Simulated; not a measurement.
# CuO (Cc): a series of runs, part 2 of 2

### Step 4. Relaxation of cell and atoms, PBE+U

input.yaml reads:

```yaml
crystal:
  lattice:
    - [2.34464976, -1.71339982, 0.0]
    - [2.34464976, 1.71339982, 0.0]
    - [-0.86054991, 0.0, 5.05943948]
  atoms:
    - { symbol: Cu, position: [0.0032, 0.4968, 0.0] }
    - { symbol: Cu, position: [0.4968, 0.0032, 0.5] }
    - { symbol: O, position: [0.5714, 0.4056, 0.2537] }
    - { symbol: O, position: [0.4056, 0.5714, 0.7537] }
hamiltonian:
  xc: pbe
  pseudopotentials: { kind: paw }
  hubbard: { sites: [{ species: Cu, l: d, u_eff: 4.5 }] }
kpoints:
  mp_grid: { grid: [10, 10, 5] }
scf:
  occupations: { method: fermi_dirac, width: 0.05 }
output:
  forces: true
  stress: true
  eigenvalues: true
  write_density: true
  write_potential: true
  elf: true
  volumetric_format: npy
relax:
  f_tol: 0.01
  max_steps: 40
  cell: { stress_tol: 0.05 }
```

Potentials or basis: built-in PAW.

Started as:

```sh
$ dft run input.yaml --threads 2 --pin off --max-ram 5632MiB --backend cpu --events-out ev --progress --plain --runs-dir out
```

The program printed:

```text
Warning: RAYON_NUM_THREADS=2 ignored (pool sized by the plan → 2); use --threads N
Cu: projections on atomic orbitals take those of the free atom [Ne] 3s2 3p6 3d10 4s1, of charge +0.00 (hamiltonian.pseudopotentials.projection_atoms); the dataset's partial waves leave at most 2.0e-6 of an orbital's norm unspanned inside its sphere
O: projections on atomic orbitals take those of the free atom [He] 2s2 2p4, of charge +0.00 (hamiltonian.pseudopotentials.projection_atoms); the dataset's partial waves leave at most 1.9e-8 of an orbital's norm unspanned inside its sphere
Engine: dft, aarch64-unknown-linux-gnu
Pseudopotentials: kind: paw
Pseudopotential: Cu, paw, valence charge 19, recommended cutoff 420 eV (normal), Cu.paw
Pseudopotential: O, paw, valence charge 6, recommended cutoff 420 eV (normal), O.paw
Functional definition: PBE
  parameter kappa = 0.804
  parameter beta = 0.06672455060314922
  exchange = pbe_x(kappa = kappa, mu = beta*pi^2/3)
  correlation = pbe_c(beta = beta)
Crystal: 4 atoms, lattice volume = 40.651 Å³
[... 352 lines left out ...]
  atom   3  O      0.00012547     0.00091061    -0.00000158
  atom   4  O      0.00012547    -0.00091061    -0.00000158
  max |Σ_I F_I| component: 1.67e-7 eV/Å
--- Stress (GPa, compression-positive) ---
       -0.016850      -0.000000      -0.008301
       -0.000000       0.019670      -0.000000
       -0.008301      -0.000000      -0.003254
  P = ⅓ Tr σ = -0.0001 GPa (-0.001 kbar)
--- Band table (eV; the first three rows and the last of 141) ---
  k-point 0: bands = ["-101.7230", "-101.7223", "-59.2157", "-59.2157", "-59.2049", "-59.1998", "-58.9047", "-58.9047", "-9.4370", "-8.1372", "1.9454", "4.3842", "4.3911", "5.2780", "5.4996", "5.7686", "6.3148", "6.4081", "6.4149", "6.4189", "6.8452", "6.8457", "7.2848", "7.8493", "10.5680", "10.5770", "11.4886", "16.3813", "17.4774", "23.4350"]
  k-point 1: bands = ["-101.7228", "-101.7224", "-59.2158", "-59.2157", "-59.2044", "-59.2003", "-58.9047", "-58.9047", "-9.3319", "-8.2862", "2.2999", "4.4308", "4.4368", "5.1689", "5.5247", "5.6485", "5.9889", "5.9898", "6.3236", "6.3991", "7.2082", "7.3504", "7.3535", "7.4531", "10.4114", "10.4193", "12.0247", "15.3689", "18.8059", "23.5653"]
  k-point 2: bands = ["-101.7226", "-101.7224", "-59.2158", "-59.2158", "-59.2032", "-59.2016", "-58.9047", "-58.9047", "-9.0416", "-8.6456", "3.2358", "4.4010", "4.5269", "4.5296", "5.5718", "5.5878", "5.6115", "5.6118", "6.3469", "6.3757", "7.0555", "7.0578", "7.8859", "7.8881", "10.1104", "10.1142", "13.0638", "14.1788", "20.8175", "22.8616"]
  k-point 140: bands = ["-101.7215", "-101.7215", "-59.2260", "-59.2252", "-59.2006", "-59.2006", "-58.9127", "-58.9123", "-8.2416", "-8.1333", "3.7398", "3.7490", "4.4161", "4.4239", "4.7294", "4.7460", "5.6497", "5.9087", "6.3809", "6.3812", "7.3514", "7.3552", "7.8121", "7.8168", "8.8941", "9.7980", "13.8256", "15.1339", "20.4775", "20.5010"]
Occupation matrices written to <dir>
--- Relaxed structure (19 steps of the walk, 19 accepted, 6 SCFs on fresh bases) ---
  F+E_penalty+E_count = -14380.56953923 eV   max|allowed force component| = 9.106e-4 eV/Å   (the final SCF, on the basis selected at the relaxed cell)
  cell:  # Å, volume = 45.5586 Å³
    - [2.0956856554052736, -2.0947644748553857, 0.16653985207284386]
    - [2.0956856554052736, 2.0947644748553857, 0.16653985207284386]
    - [-0.4098026988801063, 0.0, 5.156377193248924]
  atoms:
    - { symbol: Cu, position: [-0.005752280691183094, 0.4942585718076514, 0.0018499021144047847] }
    - { symbol: Cu, position: [0.4942585718076515, -0.005752280691183047, 0.501849902114405] }
    - { symbol: O, position: [0.4942916030129704, 0.49420210587056107, 0.2518500978855952] }
    - { symbol: O, position: [0.49420210587056124, 0.4942916030129706, 0.7518500978855953] }
```

v_z.tsv:

```text
# z_ang	v_es[eV]	v_tot[eV]
# format = dft-planar-average/11
# xc	pbe
# density_cutoff_ev	1680
# datasets	Cu=:simpson_from_first_knot:soft	O=:simpson_from_first_knot:soft
# lattice	2.095685655	-2.094764475	0.166539852
# lattice	2.095685655	2.094764475	0.166539852
# lattice	-0.409802699	0.000000000	5.156377193
# sites	4
# site	29	1.022997532	1.047404971	0.090894559
# site	29	0.818096183	-1.047404971	2.669083155
# site	8	1.968363236	-0.000187475	1.463257697
# site	8	1.763461887	0.000187475	4.041446294
0.000000	5.093891e-1	-1.068007e1
0.143684	8.522625e-1	-1.020849e1
0.287369	2.014088e0	-8.764986e0
0.431053	3.948494e0	-6.561262e0
0.574737	6.291793e0	-4.072330e0
0.718422	7.676042e0	-2.736387e0
[... 28 lines left out ...]
4.885267	2.227319e0	-8.513257e0
5.028952	9.601906e-1	-1.006659e1
```

It took 4.6 min on 2 threads of Arm Neoverse V2, shared host; peak memory 0.52 GiB.

Results:

```
Free energy                            : -14380.5695 eV
Relaxed volume                         : 11.39 Å³/atom
Relaxed cell                           : a = 2.968 Å, b = 2.968 Å, c = 5.173 Å, α = 90.00°, β = 90.00°, γ = 89.79°
Space group after relaxing (to 0.05 Å) : P4_2/mmc (No. 131)
Energy gained by relaxing              : 55.1 meV/atom
Ionic steps                            : 25
Pressure after relaxing                : 0.0 GPa
Band gap on the k mesh                 : none (metal or under the smearing width)
```

Step by step:
```csv
step,energy change (eV),largest force (eV/Å),volume (Å³)
1,0.0000,0.8266,40.65
2,-0.0712,0.5973,42.09
3,-0.1225,0.1718,43.12
4,-0.1362,0.0294,44.12
5,-0.1377,0.0080,44.02
6,-0.1377,0.0005,44.07
7,-0.1779,0.0010,44.07
8,-0.1936,0.0066,44.79
9,-0.1959,0.0289,45.31
10,-0.1971,0.0023,45.17
11,-0.1968,0.0062,45.24
12,-0.1970,0.0007,45.20
13,-0.1970,0.0001,45.21
14,-0.2112,0.0021,45.21
15,-0.2153,0.0010,45.41
16,-0.2149,0.0001,45.60
17,-0.2157,0.0004,45.49
18,-0.2191,0.0008,45.49
19,-0.2198,0.0035,45.53
20,-0.2198,0.0023,45.55
21,-0.2204,0.0023,45.55
22,-0.2205,0.0003,45.56
23,-0.2206,0.0003,45.56
24,-0.2206,0.0010,45.56
25,-0.2206,0.0009,45.56
```

Final structure:
```xyz
4
Lattice="2.0957 -2.0948 0.1665 2.0957 2.0948 0.1665 -0.4098 0.0000 5.1564" Properties=species:S:1:pos:R:3 pbc="T T T"
Cu    1.0230    1.0474    0.0909
Cu    0.8181   -1.0474    2.6691
O     1.9684   -0.0002    1.4633
O     1.7635    0.0002    4.0414
```

Levels at points of the mesh, in eV from the Fermi level:
```csv
k point,band 22,band 23,band 24,band 25,band 26,band 27,band 28,band 29
"(0.00, 0.00, 0.00)",-3.02,-2.58,-2.01,0.71,0.72,1.63,6.52,7.62
"(0.00, -0.50, 0.00)",-2.47,-2.33,-1.78,0.30,0.55,4.30,6.18,6.79
"(-0.50, -0.50, 0.00)",-3.47,-1.81,-1.80,-1.80,1.20,2.73,7.72,10.18
```

Eigenvalues of the final occupation matrices:
```csv
site,spin,trace,eigenvalues
site 1,1,4.75,0.80 0.97 0.99 0.99 1.00
site 2,1,4.75,0.80 0.97 0.99 0.99 1.00
```

Caveat: the plane-wave basis is chosen anew once the cell has moved, so the energies of steps on either side of that aren't comparable; the pressure holds a Pulay correction of +0.6 GPa for the finite cutoff; the volume moved by +12 % from the deposited cell, more than functionals usually miss; the run has no spin polarisation; U without spin polarisation on a metal has little footing. PBE usually gives volumes a little too large and moduli too small.

### Step 5. Single point, PBE

Edit input.yaml of step 4 so:

```diff
@@ -13,3 +13,2 @@
   pseudopotentials: { kind: paw }
-  hubbard: { sites: [{ species: Cu, l: d, u_eff: 4.5 }] }
 kpoints:
@@ -18,2 +17,4 @@
   occupations: { method: fermi_dirac, width: 0.05 }
+basis:
+  ecutwfc: "800 eV"
 output:
@@ -26,5 +27 @@
   volumetric_format: npy
-relax:
-  f_tol: 0.01
-  max_steps: 40
-  cell: { stress_tol: 0.05 }
```

Started as:

```sh
$ dft run input.yaml --threads 2 --pin off --max-ram 5632MiB --backend cpu --events-out ev --progress --plain --runs-dir out
```

Wall time 22 s (2 threads of Arm Neoverse V2, shared host); peak memory 0.57 GiB.

The run converged. Its results:

| Property | Result |
| --- | --- |
| Free energy | -14382.3404 eV |
| Pressure | 5.7 GPa |
| Largest force | 0.761 eV/Å |
| Band gap on the k mesh | none (metal or under the smearing width) |

Forces on the atoms (eV/Å):
```
Cu  -0.631  0.348  0.244
Cu  -0.631 -0.348  0.244
O    0.631  0.306 -0.244
O    0.631 -0.306 -0.244
```

Stress tensor (GPa, compression positive):
```
 5.48  0.00 -1.74
 0.00  6.67  0.00
-1.74  0.00  4.94
```

Levels at points of the mesh, in eV from the Fermi level:
```
             k point  band 21  band 22  band 23  band 24  band 25  band 26  band 27  band 28  band 29  band 30
  (0.00, 0.00, 0.00)    -2.31    -2.21    -2.13    -1.65     0.21     0.92     1.68     6.00     8.11    13.29
 (0.00, -0.50, 0.00)    -2.05    -1.59    -1.49    -1.39    -0.03     0.29     4.85     6.26     6.90    11.05
(-0.50, -0.50, 0.00)    -2.13    -2.11    -1.66    -1.21    -0.65     1.06     3.33     7.01     8.50     9.94
```

Caveat: the run has no spin polarisation; semilocal functionals often make such compounds metallic where correlation or magnetic order opens a gap, which also shifts bond lengths. With open d or f shells a metallic result of PBE can be an artefact of self-interaction; +U or a hybrid may open a gap.

### Step 6. Summary

| task | level | U | cell | k mesh | cutoff (eV) | hubbard projectors | double counting | mesh quality | gap on the mesh (eV) | pressure (GPa) | relaxed volume (Å³/atom) | largest force (eV/Å) |
| --- | --- | --- | --- | --- | --- | --- | --- | --- | --- | --- | --- | --- |
| single point | PBE | - | as given | 6 × 6 × 3 | 420 | - | - | coarse | none | 5.8 | - | 0.74 |
| relaxation of cell and atoms | LDA+U | Cu d U = 5.3 eV | relaxed | 10 × 10 × 5 | 420 | ortho-atomic (the default) | fll (the default) | not flagged | none | 0.0 | 10.43 | - |
| relaxation of cell and atoms | PBE+U | Cu d U = 4.5 eV | relaxed | 10 × 10 × 5 | 420 | ortho-atomic (the default) | fll (the default) | not flagged | none | 0.0 | 11.39 | - |
| single point | PBE | - | as given | 10 × 10 × 5 | 800 | - | - | not flagged | none | 5.7 | - | 0.76 |

Alike in all rows: potentials or basis built-in PAW; no spin polarisation; smearing fermi-dirac 0.05 eV.

Caveats: some runs use coarse meshes; the run has no spin polarisation; semilocal functionals often make such compounds metallic where correlation or magnetic order opens a gap, which also shifts bond lengths (some runs); the plane-wave basis is chosen anew once the cell has moved, so the energies of steps on either side of that aren't comparable (some runs); U without spin polarisation on a metal has little footing (some runs); the PAW data sets come from PBE, with cores solved anew for the run's functional, which leaves a small shift of forces and pressure (some runs); the volume moved by +12 % from the deposited cell, more than functionals usually miss (some runs).

Absolute energies hang on the potentials; compare differences alone.
